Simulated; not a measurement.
# LiGaO2: the cost of one run

Method: DFT PBEsol, scalar-relativistic, plane waves, PAW.

### Step 1. The structure to begin with

It takes space group Pna2_1 (No. 33, orthorhombic). The conventional cell has a = 5.395 Å, b = 6.367 Å, c = 5.005 Å, α = 90.00°, β = 90.00°, γ = 90.00°. Li (site symmetry 1) is surrounded by 4 O at 1.92 to 2.02 Å. Around Ga (site symmetry 1) lie 4 O at 1.83 to 1.85 Å. O (site symmetry 1) has 2 Ga at 1.84 to 1.85 Å and 2 Li at 1.97 to 2.02 Å in its first shell of neighbours. Around O (site symmetry 1) lie 2 Ga at 1.83 to 1.85 Å and 2 Li at 1.92 to 2.02 Å.

As a file:

```
CELL_PARAMETERS angstrom
5.39500 0.00000 0.00000
0.00000 6.36700 0.00000
0.00000 0.00000 5.00500
ATOMIC_POSITIONS crystal
Li 0.41800 0.12800 0.51000
Li 0.58200 0.87200 0.01000
Li 0.08200 0.62800 0.01000
Li 0.91800 0.37200 0.51000
Ga 0.08226 0.12627 0.00000
Ga 0.91774 0.87373 0.50000
Ga 0.41774 0.62627 0.50000
Ga 0.58226 0.37373 0.00000
O 0.06820 0.11170 0.36950
O 0.93180 0.88830 0.86950
O 0.43180 0.61170 0.86950
O 0.56820 0.38830 0.36950
O 0.40690 0.13760 0.89370
O 0.59310 0.86240 0.39370
O 0.09310 0.63760 0.39370
O 0.90690 0.36240 0.89370
```

The structure comes from the Crystallography Open Database.

(A quick probe on a coarse mesh, which set the mesh and smearing, is not shown.)

### Step 3. Relaxing cell and atoms

Input file input.yaml:

```yaml
crystal:
  lattice:
    - [5.395, 0.0, 0.0]
    - [0.0, 6.367, 0.0]
    - [0.0, 0.0, 5.005]
  atoms:
    - { symbol: Li, position: [0.418, 0.128, 0.51] }
    - { symbol: Li, position: [0.582, 0.872, 0.01] }
    - { symbol: Li, position: [0.082, 0.628, 0.01] }
    - { symbol: Li, position: [0.918, 0.372, 0.51] }
    - { symbol: Ga, position: [0.08226, 0.12627, 0.0] }
    - { symbol: Ga, position: [0.91774, 0.87373, 0.5] }
    - { symbol: Ga, position: [0.41774, 0.62627, 0.5] }
    - { symbol: Ga, position: [0.58226, 0.37373, 0.0] }
    - { symbol: O, position: [0.0682, 0.1117, 0.3695] }
    - { symbol: O, position: [0.9318, 0.8883, 0.8695] }
    - { symbol: O, position: [0.4318, 0.6117, 0.8695] }
    - { symbol: O, position: [0.5682, 0.3883, 0.3695] }
    - { symbol: O, position: [0.4069, 0.1376, 0.8937] }
    - { symbol: O, position: [0.5931, 0.8624, 0.3937] }
    - { symbol: O, position: [0.0931, 0.6376, 0.3937] }
    - { symbol: O, position: [0.9069, 0.3624, 0.8937] }
basis:
  ecutwfc: 420
kpoints:
  mp_grid: { grid: [4, 4, 6] }
hamiltonian:
  xc: pbesol
scf:
  occupations: { method: gaussian, width: 0.02 }
output:
  forces: true
  stress: true
  eigenvalues: true
  write_density: true
  write_potential: true
  elf: true
  volumetric_format: npy
relax:
  adjacent_minimum: "off"
  f_tol: 0.005
  max_steps: 80
  cell: { stress_tol: 0.05 }
```

Started as:

```
$ dft run input.yaml --threads 8 --pin off --max-ram 22528MiB --backend cpu --events-out ev --progress --plain --runs-dir out
```

What time and memory should one allow on 8 threads of Intel Xeon at 2.70GHz, shared host?

About 51 s, with a peak of 1.1 GiB.
